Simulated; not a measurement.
Relaxed lattice of Ti2AlC against the cutoff

Method: DFT PBE, scalar-relativistic, plane waves, PAW. Each run relaxes cell and atoms to zero pressure from this start:

```
CELL_PARAMETERS angstrom
3.05745 0.00000 0.00000
-1.52872 2.64783 0.00000
0.00000 0.00000 13.68598
ATOMIC_POSITIONS crystal
Ti 0.33333 0.66667 0.08401
Ti 0.66667 0.33333 0.58401
Ti 0.66667 0.33333 0.91599
Ti 0.33333 0.66667 0.41599
Al 0.33333 0.66667 0.75000
Al 0.66667 0.33333 0.25000
C 0.00000 0.00000 0.00000
C 0.00000 0.00000 0.50000
```

```
Γ-centred k-mesh : 12×12×4
occupation rule  : Gaussian smearing, 0.1 eV
spin treatment   : unpolarised
```

Lengths are those of the conventional cell, space group P6_3/mmc. The stress that the relaxation follows holds a correction for the finite cutoff (Pulay stress).

| cutoff (eV) | a (Å) | c (Å) | volume (Å³/atom) | gap on mesh (eV) |
| --- | --- | --- | --- | --- |
| 250 | 3.050 | 13.764 | 13.86 | metal |
| 350 | 3.067 | 13.744 | 14.00 | metal |
| 420 | 3.066 | 13.744 | 13.99 | metal |
| 520 | 3.066 | 13.747 | 13.99 | metal |

What does 300 give?

It gives:

```
cutoff (eV) a (Å) c (Å) volume (Å³/atom) gap on mesh (eV)
        300  3.071  13.729             14.02             metal
```

Cost: 5 runs of about 11 core-minutes in all, on AMD EPYC (Zen 3) (shared hosts).